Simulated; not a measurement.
**SrSi: how the energy converges with the cutoff**

SrSi, Cmcm, a = 4.830 Å, b = 11.330 Å, c = 4.040 Å. The structure is a COD entry; whether it is the stable form wasn't checked. The program: PBE, PAW, cutoff varied, Γ-centred 10×10×10 mesh on 4 atoms, Gaussian smearing 0.10 eV; no spin polarisation. Single points at one geometry, the cutoff alone changed; ΔE is the energy at zero smearing over the run at 600 eV (runs within 0.3 meV/atom of it are left out). The runs up to 350 eV lie under the cutoff recommended for these PAW datasets.

```tsv
cutoff (eV)	ΔE (meV/atom)
200	250.47
250	47.27
300	?
350	2.00
```

Assume ΔE falls exponentially with the cutoff, fit y = ln ΔE against x, the cutoff in eV, to the other rows, and predict the missing value.

y = 5.523, 3.856, 0.693. Means x = 266.7, y = 3.3573; Σ(Δx)² = 11667, ΣΔxΔy = -374.7; the slope is their ratio. y = 11.92 − 0.03212 x, a factor of ten per 72 eV. At 300 eV this gives ΔE = 9.82 meV/atom. The run gave 10.06, a ratio of 0.98. The decay is steady over these rows.

Timing: 7 of the runs behind this (PBE single point; inputs of 4 atoms) took 4.1 to 16 s of wall time each (median 8.3 s), on 2 threads (processor not recorded). The program was a development build.
